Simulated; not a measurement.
# Rb₂TiSi₃O₉: do the settings matter for the field gradients?

This input was run with an electronic-structure code:

```yaml
crystal:
  lattice:
    - [7.0022481508, 0.0, 0.0]
    - [-3.5011240754, 6.0641247822, 0.0]
    - [0.0, 0.0, 10.104344]
  atoms:
    - { symbol: Rb, position: [0.6666666667, 0.3333333333, 0.939995] }
    - { symbol: Rb, position: [0.3333333333, 0.6666666667, 0.439995] }
    - { symbol: Rb, position: [0.3333333333, 0.6666666667, 0.060005] }
    - { symbol: Rb, position: [0.6666666667, 0.3333333333, 0.560005] }
    - { symbol: Ti, position: [0.0, 0.0, 0.0] }
    - { symbol: Ti, position: [0.0, 0.0, 0.5] }
    - { symbol: Si, position: [0.761635, 0.140537, 0.25] }
    - { symbol: Si, position: [0.621098, 0.761635, 0.75] }
    - { symbol: Si, position: [0.140537, 0.378902, 0.75] }
    - { symbol: Si, position: [0.859463, 0.621098, 0.25] }
    - { symbol: Si, position: [0.378902, 0.238365, 0.25] }
    - { symbol: Si, position: [0.238365, 0.859463, 0.75] }
    - { symbol: O, position: [0.207647, 0.960133, 0.887032] }
    - { symbol: O, position: [0.247514, 0.207647, 0.387032] }
    - { symbol: O, position: [0.960133, 0.752486, 0.387032] }
    - { symbol: O, position: [0.039867, 0.247514, 0.887032] }
    - { symbol: O, position: [0.752486, 0.792353, 0.887032] }
    - { symbol: O, position: [0.792353, 0.039867, 0.387032] }
    - { symbol: O, position: [0.792353, 0.039867, 0.112968] }
    - { symbol: O, position: [0.752486, 0.792353, 0.612968] }
    - { symbol: O, position: [0.039867, 0.247514, 0.612968] }
    - { symbol: O, position: [0.960133, 0.752486, 0.112968] }
    - { symbol: O, position: [0.247514, 0.207647, 0.112968] }
    - { symbol: O, position: [0.207647, 0.960133, 0.612968] }
    - { symbol: O, position: [0.084452, 0.585624, 0.75] }
    - { symbol: O, position: [0.498828, 0.084452, 0.25] }
    - { symbol: O, position: [0.585624, 0.501172, 0.25] }
    - { symbol: O, position: [0.414376, 0.498828, 0.75] }
    - { symbol: O, position: [0.501172, 0.915548, 0.75] }
    - { symbol: O, position: [0.915548, 0.414376, 0.25] }
kpoints:
  mp_grid: { grid: [4, 4, 3] }
scf:
  occupations: { method: fermi_dirac, width: 0.02 }
  max_iter: 80
hamiltonian:
  xc: pbe
  pseudopotentials: { kind: paw }
output:
  forces: true
  stress: true
  populations: true
  efg:
    quadrupole_moments_barn: { Rb: 0.1335, Ti: 0.247, O: -0.02558 }
    contact_densities: true
basis:
  ecutrho_ratio: 1
```

```sh
dft run input.yaml --threads 1 --pin off --max-ram 2560MiB --backend cpu --events-out ev --progress --plain --runs-dir out
```

It converged. Of its output the block on the nuclei alone is shown, without the SCF iterations, energies, forces and stress (one atom of each set):

```
--- PAW observables at the nuclei: V_zz in 10²¹ V/m², potentials from the cell's mean, atoms counted from 1 ---
  atom   1  Rb V_zz =    +5.979023   η = 0.0000   by run symmetry: allowed   C_q = +19.3004 MHz
            electrostatic potential = -5306.197844 V   contact ρ = 361969.370439 e/Å³
  atom   5  Ti V_zz =    -0.791452   η = 0.0000   by run symmetry: allowed   C_q = -4.7269 MHz
            electrostatic potential = -2524.605209 V   contact ρ = 56786.212211 e/Å³
  atom   7  Si V_zz =    +3.361723   η = 0.8774   by run symmetry: allowed
            electrostatic potential = -1357.016090 V   contact ρ = 12802.437627 e/Å³
  atom  13  O  V_zz =    +5.511892   η = 0.0730   by run symmetry: allowed   C_q = -3.4092 MHz
            electrostatic potential = -622.471525 V   contact ρ = 2154.290872 e/Å³
  atom  25  O  V_zz =    +7.410013   η = 0.3900   by run symmetry: allowed   C_q = -4.5833 MHz
            electrostatic potential = -621.528596 V   contact ρ = 2153.022241 e/Å³
```

(1) Can these gradients be trusted, and how do they compare with a run on standard settings?

Answers

(1) No. Against the standard input the change is `basis.ecutrho_ratio`: not typed → 1; `scf.max_iter`: not typed → 80. A site carries the number of its first atom; V_zz in 10²¹ V/m².

| site | atom | V_zz standard | η standard | V_zz here | η here |
| --- | --- | --- | --- | --- | --- |
| Rb | 1 | 5.73 | 0.00 | 5.98 | 0.00 |
| Ti | 5 | -1.40 | 0.00 | -0.79 | 0.00 |
| Si | 7 | 3.38 | 0.89 | 3.36 | 0.88 |
| O13 | 13 | 6.03 | 0.08 | 5.51 | 0.07 |
| O25 | 25 | 8.21 | 0.38 | 7.41 | 0.39 |

The largest change of V_zz is on O25, from 8.21 to 7.41. In per cent, |V_zz| changes by +4 on Rb, -44 on Ti, 0 on Si, -10 to -9 on O (all sites that start above 0.5). SCF iterations: 8 and 9. New warnings: cutoff below recommended. The changed input holds a density cutoff far too low, so its numbers aren't properties of the crystal.

On the reference run: Without spin–orbit coupling (the program notes it for Rb) the gradients can shift by some per cent, and by up to a factor of two, as the program warns.

Time and hardware: of two timed runs behind this (inputs of 30 atoms), the shorter needed 38 s of wall time and the longer 64 s, on one thread of Arm Neoverse V2. The hosts were shared with other jobs. The program was a development build.
